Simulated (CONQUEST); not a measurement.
# GeSe (P1) in CONQUEST: convergence with k mesh

Aim: find how far k mesh must go before the results for GeSe settle, at LDA. This setting moves, with any that are tied to it; all else stays.

Program: CONQUEST 1.3. These are calculated values, not measurements. Logs are shortened: lines on timing, memory, paths and dates and some standing lists are left out, and cuts for length are marked.

## 1. The cell of the first run

The typed cell holds 8 atoms: a = 3.820 Å, b = 4.380 Å, c = 10.790 Å, α = 90.00°, β = 90.00°, γ = 90.00°.

The cell isn't the ideal one: atoms moved at random.

## 2. With k mesh 1 × 1 × 1

Contents of Conquest_input:

```
IO.Title GeSe
IO.Coordinates coords.dat
IO.FractionalAtomicCoords T
IO.Iprint 2
IO.Iprint_init 1
General.NumberOfSpecies 2
General.PseudopotentialType hamann
AtomMove.TypeOfRun static
AtomMove.FullStress T
Grid.GridCutoff 120
DM.SolutionMethod diagon
Diag.MPMesh T
Diag.GammaCentred T
Diag.MPMeshX 1
Diag.MPMeshY 1
Diag.MPMeshZ 1
Diag.kT 0.00183747
minE.SCTolerance 1e-6
SC.MaxIters 100
IO.AtomChargeOutput T
%block ChemicalSpeciesLabel
1 78.960 Se
2 72.610 Ge
%endblock
```

Contents of coords.dat:

```
    7.2187537961     0.0000000000     0.0000000000
    0.0000000000     8.2770004259     0.0000000000
    0.0000000000     0.0000000000    20.3901448847
8
  0.2337770000   0.4795160000   0.1455580000 1 T T T
  0.2585270000   0.9939940000   0.6308670000 1 T T T
  0.7511530000   0.9927950000   0.3563740000 1 T T T
  0.7681160000   0.4564090000   0.8533190000 1 T T T
  0.2518380000   0.1131500000   0.8826160000 2 T T T
  0.2246770000   0.4030060000   0.3695000000 2 T T T
  0.7326170000   0.6354260000   0.6270670000 2 T T T
  0.7900880000   0.8888960000   0.1251020000 2 T T T
```

Potentials or basis: PseudoDojo NC LDA, SZP, grid cutoff 120 Ha.

Started as:

```sh
$ OMP_NUM_THREADS=1 Conquest
```

Run time: 36 s. Hardware: 1 thread of Intel Xeon Platinum 8375C at 2.90GHz (Ice Lake), shared host; peak memory 0.96 GiB.

What came out:

```
Free energy            : -22892.1128 eV
Pressure               : 16.7 GPa
Largest force          : 4.881 eV/Å
Band gap on the k mesh : 0.54 eV, direct
Mulliken charges       : Se -0.12, -0.16, -0.11, -0.13; Ge +0.16, +0.13, +0.12, +0.11 e
```

## 3. With k mesh 2 × 2 × 1

Changes to Conquest_input since step 2:

```diff
@@ -13,4 +13,4 @@
 Diag.GammaCentred T
-Diag.MPMeshX 1
-Diag.MPMeshY 1
+Diag.MPMeshX 2
+Diag.MPMeshY 2
 Diag.MPMeshZ 1
```

coords.dat is that of step 2.

Potentials or basis: PseudoDojo NC LDA, SZP, grid cutoff 120 Ha.

Started as:

```sh
$ OMP_NUM_THREADS=1 Conquest
```

It took 38 s on 1 thread of Intel Xeon Platinum 8375C at 2.90GHz (Ice Lake), shared host; peak memory 0.95 GiB.

What came out:

```
Free energy            : -22898.4899 eV
Pressure               : 5.7 GPa
Largest force          : 1.428 eV/Å
Band gap on the k mesh : 0.77 eV, indirect (least direct gap 0.82 eV)
Mulliken charges       : Se -0.15, -0.14; Ge +0.15, +0.16, +0.14 e
```

## 4. With k mesh 3 × 2 × 1

Changes to Conquest_input since step 3:

```diff
@@ -13,3 +13,3 @@
 Diag.GammaCentred T
-Diag.MPMeshX 2
+Diag.MPMeshX 3
 Diag.MPMeshY 2
```

coords.dat is that of step 3.

Started as:

```sh
$ OMP_NUM_THREADS=1 Conquest
```

Run time: 38 s. Hardware: 1 thread of Intel Xeon Platinum 8375C at 2.90GHz (Ice Lake), shared host; peak memory 0.96 GiB.

What came out:

* Free energy: -22899.3569 eV
* Pressure: 4.9 GPa
* Largest force: 1.790 eV/Å
* Band gap on the k mesh: 0.79 eV, indirect (least direct gap 0.84 eV)
* Mulliken charges: Se -0.15, -0.14, -0.16; Ge +0.15, +0.16, +0.13 e

## 5. With k mesh 3 × 3 × 1

Changes to Conquest_input since step 4:

```diff
@@ -14,3 +14,3 @@
 Diag.MPMeshX 3
-Diag.MPMeshY 2
+Diag.MPMeshY 3
 Diag.MPMeshZ 1
```

coords.dat is that of step 4.

Started as:

```sh
$ OMP_NUM_THREADS=1 Conquest
```

Wall time 39 s (1 thread of Intel Xeon Platinum 8375C at 2.90GHz (Ice Lake), shared host); peak memory 0.96 GiB.

What came out:

| Item | Value |
| --- | --- |
| Free energy | -22899.3457 eV |
| Pressure | 5.3 GPa |
| Largest force | 1.901 eV/Å |
| Band gap on the k mesh | 0.57 eV, indirect (least direct gap 0.83 eV) |
| Mulliken charges | Se -0.15, -0.14, -0.16; Ge +0.15, +0.16, +0.14 e |

## 6. With k mesh 4 × 4 × 2

Changes to Conquest_input since step 5:

```diff
@@ -13,5 +13,5 @@
 Diag.GammaCentred T
-Diag.MPMeshX 3
-Diag.MPMeshY 3
-Diag.MPMeshZ 1
+Diag.MPMeshX 4
+Diag.MPMeshY 4
+Diag.MPMeshZ 2
 Diag.kT 0.00183747
```

coords.dat is that of step 5.

Potentials or basis: PseudoDojo NC LDA, SZP, grid cutoff 120 Ha.

Started as:

```sh
$ OMP_NUM_THREADS=1 Conquest
```

Run time: 57 s. Hardware: 1 thread of Intel Xeon Platinum 8375C at 2.90GHz (Ice Lake), shared host; peak memory 0.96 GiB.

The run converged. Its results:

| Item | Value |
| --- | --- |
| Free energy | -22899.8639 eV |
| Pressure | 4.3 GPa |
| Largest force | 2.247 eV/Å |
| Band gap on the k mesh | 0.81 eV, indirect (least direct gap 0.90 eV) |
| Mulliken charges | Se -0.14, -0.15; Ge +0.14, +0.15, +0.13 e |

## 7. With k mesh 5 × 5 × 2

Changes to Conquest_input since step 6:

```diff
@@ -13,4 +13,4 @@
 Diag.GammaCentred T
-Diag.MPMeshX 4
-Diag.MPMeshY 4
+Diag.MPMeshX 5
+Diag.MPMeshY 5
 Diag.MPMeshZ 2
```

coords.dat is that of step 6.

Started as:

```sh
$ OMP_NUM_THREADS=1 Conquest
```

Run time: 60 s. Hardware: 1 thread of Intel Xeon Platinum 8375C at 2.90GHz (Ice Lake), shared host; peak memory 0.96 GiB.

Results (log left out):

```
Free energy            : -22899.8047 eV
Pressure               : 4.4 GPa
Largest force          : 2.281 eV/Å
Band gap on the k mesh : 0.55 eV, indirect (least direct gap 0.78 eV)
Mulliken charges       : Se -0.15, -0.14; Ge +0.14, +0.15, +0.13 e
```

## 8. With k mesh 6 × 5 × 2

Changes to Conquest_input since step 7:

```diff
@@ -13,3 +13,3 @@
 Diag.GammaCentred T
-Diag.MPMeshX 5
+Diag.MPMeshX 6
 Diag.MPMeshY 5
```

coords.dat is that of step 7.

Started as:

```sh
$ OMP_NUM_THREADS=1 Conquest
```

Run time: 57 s. Hardware: 1 thread of Intel Xeon Platinum 8375C at 2.90GHz (Ice Lake), shared host; peak memory 0.96 GiB.

It converged, with:

* Free energy: -22899.7906 eV
* Pressure: 4.5 GPa
* Largest force: 2.303 eV/Å
* Band gap on the k mesh: 0.62 eV, indirect (least direct gap 0.78 eV)
* Mulliken charges: Se -0.15, -0.14; Ge +0.14, +0.15, +0.13 e

## 9. With k mesh 7 × 6 × 3

Changes to Conquest_input since step 8:

```diff
@@ -13,5 +13,5 @@
 Diag.GammaCentred T
-Diag.MPMeshX 6
-Diag.MPMeshY 5
-Diag.MPMeshZ 2
+Diag.MPMeshX 7
+Diag.MPMeshY 6
+Diag.MPMeshZ 3
 Diag.kT 0.00183747
```

coords.dat is that of step 8.

Potentials or basis: PseudoDojo NC LDA, SZP, grid cutoff 120 Ha.

Started as:

```sh
$ OMP_NUM_THREADS=1 Conquest
```

It took 85 s on 1 thread of Intel Xeon Platinum 8375C at 2.90GHz (Ice Lake), shared host; peak memory 0.96 GiB.

The run converged. Its results:

| Property | Result |
| --- | --- |
| Free energy | -22899.8238 eV |
| Pressure | 4.4 GPa |
| Largest force | 2.331 eV/Å |
| Band gap on the k mesh | 0.56 eV, indirect (least direct gap 0.88 eV) |
| Mulliken charges | Se -0.15, -0.14; Ge +0.14, +0.15, +0.13 e |

## 10. With k mesh 9 × 8 × 3

Changes to Conquest_input since step 9:

```diff
@@ -13,4 +13,4 @@
 Diag.GammaCentred T
-Diag.MPMeshX 7
-Diag.MPMeshY 6
+Diag.MPMeshX 9
+Diag.MPMeshY 8
 Diag.MPMeshZ 3
```

coords.dat is that of step 9.

Started as:

```sh
$ OMP_NUM_THREADS=1 Conquest
```

It took 1.9 min on 1 thread of Intel Xeon Platinum 8375C at 2.90GHz (Ice Lake), shared host; peak memory 0.95 GiB.

The run converged. Its results:

* Free energy: -22899.8187 eV
* Pressure: 4.4 GPa
* Largest force: 2.334 eV/Å
* Band gap on the k mesh: 0.57 eV, indirect (least direct gap 0.78 eV)
* Mulliken charges: Se -0.15, -0.14; Ge +0.14, +0.15, +0.13 e

## 11. With k mesh 10 × 9 × 4

Changes to Conquest_input since step 10:

```diff
@@ -13,5 +13,5 @@
 Diag.GammaCentred T
-Diag.MPMeshX 9
-Diag.MPMeshY 8
-Diag.MPMeshZ 3
+Diag.MPMeshX 10
+Diag.MPMeshY 9
+Diag.MPMeshZ 4
 Diag.kT 0.00183747
```

coords.dat is that of step 10.

Potentials or basis: PseudoDojo NC LDA, SZP, grid cutoff 120 Ha.

Started as:

```sh
$ OMP_NUM_THREADS=1 Conquest
```

Standard output:

```text
Simulation cell dimensions:     7.2188 a0 x     8.2770 a0 x    20.3901 a0

      Atomic coordinates (a0)
         Atom         X         Y         Z  Species
            1    1.6876    3.9690    2.9679        1
            2    1.8662    8.2273   12.8635        1
            3    5.4224    8.2174    7.2665        1
            4    5.5448    3.7777   17.3993        1
            5    1.8180    0.9365   17.9967        2
            6    1.6219    3.3357    7.5342        2
            7    5.2886    5.2594   12.7860        2
            8    5.7035    7.3574    2.5508        2

         Monkhorst-Pack mesh:  10 x   9 x   4 gamma-centred
        This calculation includes non-local pseudopotentials,
         with a maximum core radius of      7.01066423

    Job title: GeSe
    Job to be run: static calculation

[... 5 lines left out ...]
      Using Fermi-Dirac smearing

    Integration grid size:     36 x   48 x  108

    Integration grid spacing:  0.201 a0 x 0.172 a0 x 0.189 a0

    Number of species:  2
    --------------------------------------------------------
    |   #  mass (au)  Charge (e)  SF Rad (a0)  NSF  Label  |
    --------------------------------------------------------
    |   1     78.960      16.000        6.617   14  Se     |
    |   2     72.610      14.000        7.219   14  Ge     |
    --------------------------------------------------------
          SCF tolerance:                 0.00000100
          SCF iterations:               100

    LibXC version:  6. 2. 2
    Using the LDA functional Slater exchange
    Using the LDA functional Perdew & Wang

           radial cut-off to be used is taken to be max PAO cut-off radius for this species:    6.366323

           greatest ang. mom. for making density from PAOs:  2

           radial cut-off to be used is taken to be max PAO cut-off radius for this species:    7.010664

           greatest ang. mom. for making density from PAOs:  2
    Minimum blocs/proc is     2916. Maximum blocs/proc is     2916
    set_atom_dens: In set_atomic_density, electrons :     120.000000000000
 matrix_size & matrix_size_padH =          112         112

    Screened ion int: energy:    -651.087576373114 Ha

    new_SC_potl: Starting.  Tolerance:  0.10000E-05

    PulayMixSC: Starting Pulay mixing, A_up =  0.500 A_dn =  0.500
    PulayMixSC: Spin non-polarised calculation.
          Harris-Foulkes Energy            :      -841.588661007217411 Ha
          GroundState Energy (E-(1/2)TS)   :      -841.588661145419451 Ha
          Free Energy (E-TS)               :      -841.588661283621377 Ha
          DFT Total Energy                 :      -841.526455136671643 Ha
          Total number of electrons        :       120.000000000000867
    PulayMixSC: Pulay iteration     1 residual:              0.92631E-03
          Harris-Foulkes Energy            :      -841.561612244064349 Ha
          GroundState Energy (E-(1/2)TS)   :      -841.561623808549712 Ha
          Free Energy (E-TS)               :      -841.561635373034960 Ha
          DFT Total Energy                 :      -841.515240326841536 Ha
          Total number of electrons        :       120.000049835388737
    PulayMixSC: Pulay iteration     2 residual:              0.39994E-03
          Harris-Foulkes Energy            :      -841.608458368695892 Ha
          GroundState Energy (E-(1/2)TS)   :      -841.608464425496550 Ha
          Free Energy (E-TS)               :      -841.608470482297207 Ha
          DFT Total Energy                 :      -841.149493737888065 Ha
          Total number of electrons        :       120.000077299621864
    PulayMixSC: Pulay iteration     3 residual:              0.66088E-03
          Harris-Foulkes Energy            :      -841.559646907396882 Ha
          GroundState Energy (E-(1/2)TS)   :      -841.559653655096781 Ha
          Free Energy (E-TS)               :      -841.559660402796567 Ha
          DFT Total Energy                 :      -841.507942723482643 Ha
          Total number of electrons        :       120.000084290066738
    PulayMixSC: Pulay iteration     4 residual:              0.23654E-03
          Harris-Foulkes Energy            :      -841.553109381702029 Ha
          GroundState Energy (E-(1/2)TS)   :      -841.553111825267479 Ha
          Free Energy (E-TS)               :      -841.553114268832928 Ha
          DFT Total Energy                 :      -841.552341496496751 Ha
          Total number of electrons        :       120.000093667611566
    PulayMixSC: Pulay iteration     5 residual:              0.47158E-04
          Harris-Foulkes Energy            :      -841.553050819355008 Ha
          GroundState Energy (E-(1/2)TS)   :      -841.553052093808674 Ha
          Free Energy (E-TS)               :      -841.553053368262340 Ha
          DFT Total Energy                 :      -841.552523913301798 Ha
          Total number of electrons        :       120.000095798515090
    PulayMixSC: Pulay iteration     6 residual:              0.30587E-04
          Harris-Foulkes Energy            :      -841.552954870542294 Ha
          GroundState Energy (E-(1/2)TS)   :      -841.552956758058940 Ha
          Free Energy (E-TS)               :      -841.552958645575586 Ha
          DFT Total Energy                 :      -841.552908008494796 Ha
          Total number of electrons        :       120.000097217426642
    PulayMixSC: Pulay iteration     7 residual:              0.10301E-04
          Harris-Foulkes Energy            :      -841.552945889998909 Ha
          GroundState Energy (E-(1/2)TS)   :      -841.552947594512148 Ha
          Free Energy (E-TS)               :      -841.552949299025386 Ha
          DFT Total Energy                 :      -841.552943805780274 Ha
          Total number of electrons        :       120.000097796544651
    PulayMixSC: Pulay iteration     8 residual:              0.37236E-05
          Harris-Foulkes Energy            :      -841.552945260127785 Ha
          GroundState Energy (E-(1/2)TS)   :      -841.552946988735357 Ha
          Free Energy (E-TS)               :      -841.552948717342815 Ha
          DFT Total Energy                 :      -841.552945234962635 Ha
          Total number of electrons        :       120.000098328648036
    PulayMixSC: Pulay iteration     9 residual:              0.49842E-06
    PulayMixSC: Reached SCF tolerance of  0.49842E-06 after      9 iterations
      | Number of electrons      =       120.000098
      |* band energy as 2Tr[K.H] =      -137.933665454212928 Ha
      |  screened ion-ion energy =      -651.087576373113507 Ha
      |  Ha correction           =         3.159614792336088 Ha
      |  XC correction           =       -55.691292655045906 Ha
      | GS Energy as E-(1/2)TS   =      -841.552946988735357 Ha
      | Free Energy as E-TS      =      -841.552948717342815 Ha
      |* Harris-Foulkes energy   =      -841.552945260127785 Ha
      |* DFT total energy        =      -841.552945234962635 Ha
      |  estimated accuracy      =        -0.000000025165150 Ha

    force: Forces on atoms (Ha/a0)
    force:  Atom   X              Y              Z
    force:     1   0.0190626175  -0.0069990492  -0.0258230586
    force:     2  -0.0149071610   0.0334911143   0.0157151470
    force:     3  -0.0089511350  -0.0070221066   0.0060946037
    force:     4  -0.0125932774   0.0413511675   0.0081355981
    force:     5   0.0107977193  -0.0367523868  -0.0002621629
    force:     6   0.0080656535   0.0039869498   0.0298274920
    force:     7   0.0161499351  -0.0370620560  -0.0207576448
    force:     8  -0.0173999512   0.0090846748  -0.0129783092

    force: Maximum force :        0.04135117(Ha/a0) on atom         4 in y direction
    force: Force Residual:        0.03505062 Ha/a0
    force: Total stress:         -5.99951873     2.41586788    -0.21379559 GPa
                             2.41586788    -3.74163916     0.70678028
                            -0.21379559     0.70678028    -3.39832413
    force: Average pressure:      4.37982734 GPa

    force: Finished force
    get_E_and_F: Change in energy during last step of electronic optimisation:  0.62987E-06

    BIBLIOGRAPHY: Please consider citing the following references in the conquest.bib file

    CONQUEST:         Bowler2002pt, Miyazaki2004, Nakata2020
    Basis:            Bowler2019
    DM:               Bowler:2006xr
    Pseudopotentials: Hamann2013, Bowler2019
    XC references from LibXC:
      P. A. M. Dirac.,  Math. Proc. Cambridge Philos. Soc. 26, 376 (1930)
```

It took 2.9 min on 1 thread of Intel Xeon Platinum 8375C at 2.90GHz (Ice Lake), shared host; peak memory 0.95 GiB.

Results:

* Free energy: -22899.8223 eV
* Pressure: 4.4 GPa
* Largest force: 2.337 eV/Å
* Band gap on the k mesh: 0.55 eV, indirect (least direct gap 0.88 eV)
* Mulliken charges: Se -0.15, -0.14; Ge +0.14, +0.15, +0.13 e

## 12. The series at a glance

| k mesh | energy less the tightest run, at zero smearing (meV/atom) | pressure (GPa) | largest force (eV/Å) | gap on the mesh (eV) | SCF cycles | CPU time (s) | peak memory (GiB) |
| --- | --- | --- | --- | --- | --- | --- | --- |
| 1 × 1 × 1 | 964.05 | 16.69 | 4.881 | 0.539 | 11 | 36 | 0.96 |
| 2 × 2 × 1 | 166.57 | 5.67 | 1.428 | 0.773 | 11 | 38 | 0.95 |
| 3 × 2 × 1 | 58.19 | 4.87 | 1.790 | 0.793 | 10 | 38 | 0.96 |
| 3 × 3 × 1 | 59.64 | 5.29 | 1.901 | 0.566 | 9 | 39 | 0.96 |
| 4 × 4 × 2 | -5.20 | 4.31 | 2.247 | 0.814 | 9 | 56 | 0.96 |
| 5 × 5 × 2 | 2.21 | 4.42 | 2.281 | 0.554 | 9 | 60 | 0.96 |
| 6 × 5 × 2 | 3.97 | 4.47 | 2.303 | 0.618 | 9 | 57 | 0.96 |
| 7 × 6 × 3 | -0.18 | 4.38 | 2.331 | 0.562 | 9 | 85 | 0.96 |
| 9 × 8 × 3 | 0.46 | 4.39 | 2.334 | 0.566 | 9 | 120 | 0.95 |
| 10 × 9 × 4 | 0.00 | 4.38 | 2.337 | 0.545 | 9 | 170 | 0.95 |

Against the tightest run, the energy stays within 1 meV/atom from 7 × 6 × 3 on; the pressure stays within 0.1 GPa from 4 × 4 × 2 on; the largest force stays within 0.005 eV/Å from 9 × 8 × 3 on. Not settled before the last step: the gap on the mesh (to 0.01 eV). Meshes of other sizes hit other points, so gaps and Fermi surfaces needn't settle smoothly. The tightest run that finished is the yardstick and may itself not be fully converged.

Caveats: the atomic basis is small; an odd mesh through Γ misses points on the zone boundary, where band edges often lie; the basis of atomic orbitals isn't converged, which shifts pressures, moduli and gaps.
